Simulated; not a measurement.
## WTe₂: strain energy, fitted

WTe₂, P6_3/mmc, a = 3.500 Å, c = 13.744 Å. This isn't the usual stable structure of the compound. The program: PBE+D3(BJ), PAW, 420 eV, Γ-centred 12×12×2 mesh on 6 atoms, Gaussian smearing 0.02 eV; no spin polarisation. Series: uniaxial strain along c, with a, b and atoms relaxed; x is the strain in per cent. y is the free energy over the unstrained cell, V0 = 24.302 Å³/atom.

| x (%) | y (meV/atom) |
| --- | --- |
| -3.0 | 5.32 |
| -2.0 | ? |
| -1.0 | 0.51 |
| 0.0 | 0.00 |
| 1.0 | 0.52 |
| 2.0 | 1.89 |
| 3.0 | 3.96 |

Task: Fit y = c2 x² + c3 x³ to the other rows, turn c2 into a modulus, and predict the missing energy.

Result: Least squares on the rows shown. y = 0.5162 x² − 0.02500 x³. In eV per unit strain² c2 is 5.162; this is Young's modulus along the axis (E = ½ Y V0 ε²): 2 × 5.162 × 160.2 / (24.302) = 68 GPa. At x = -2.0 the fit asked for gives 2.26 meV/atom. The run gave 2.21 meV/atom, so the fit is 0.05 meV/atom too high, a small miss on the scale of the series.

An atom lies near a switch of its D3 coefficient C6 between reference coordination numbers, so the dispersion energy changes steeply there and can make or shift the minimum. Spin–orbit coupling is left out, which can shift energies with elements as heavy as these.

Cost: 14 of the runs behind this (inputs of 6 atoms) took 5 s to 1.7 min of wall time each (median 26 s), on one thread of Intel Xeon 6975P-C (Granite Rapids). Of these: PBE+D3(BJ) single point, 5 s; PBE+D3(BJ) cell relaxation (6 runs), 98 s to 1.7 min each. This isn't a like-for-like benchmark. The hosts were shared, and the program was a development build.
